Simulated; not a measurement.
**RbAu: the gap against volume**

RbAu, Pm-3m, a = 4.098 Å. The structure is a COD entry; whether it is the stable form wasn't checked. The program: r2SCAN, PAW, 500 eV, Γ-centred 10×10×10 mesh on 2 atoms, Gaussian smearing 0.02 eV; no spin polarisation. Symmetry fixes shape and atoms, so the cell is only scaled; x = ln(V/V0) with V0 = 34.410 Å³/atom. The gap is read at the mesh points alone.

```tsv
x	gap y (eV)
-0.1278	0.182
-0.0943	0.279
-0.0619	0.369
-0.0305	0.454
0.0000	0.533
0.0296	0.608
0.0583	0.678
0.0953	?
```

Fit a straight line to the other rows, give the volume deformation potential of the gap and its pressure coefficient, and predict the missing gap. B0 = 16.0 GPa.

Means x = -0.03237, y = 0.44329; Σ(Δx)² = 0.02693, ΣΔxΔy = 0.07172; the slope is their ratio. y = 0.5295 + 2.663 x. The slope is the deformation potential a = dE_g/d ln V = 2.66 eV, and dE_g/dP = −a/B0 = -166 meV/GPa. At x = 0.0953 the fit asked for gives 0.783 eV. The run gave 0.766 eV, so the fit is 0.017 eV too high, 2.9 % of the span of the series, against an rms of 0.005 eV on the fitted rows. The row lies outside the fitted range. With a term in x² added, a fit to the same known rows predicts 0.765 eV, so most of the miss is curvature that the known rows already hold.

Spin-orbit coupling is left out, which matters for the bands of heavy elements. Semilocal functionals give gaps under the measured ones; changes of the gap mostly carry over better.

Wall times with 2 atoms in the input, where recorded: r2SCAN single point (7 runs), 6.9 to 8.1 s each on one thread of Arm Neoverse V2; r2SCAN cell relaxation, 19 s on one thread of Arm Neoverse V1. Launch command: `dft run input.yaml --threads 1 --pin off --max-ram 2560MiB --backend cpu --events-out ev --progress --plain --runs-dir out`. The times give a sense of scale, and aren't a controlled comparison. The hosts were shared, and the program was a development build.
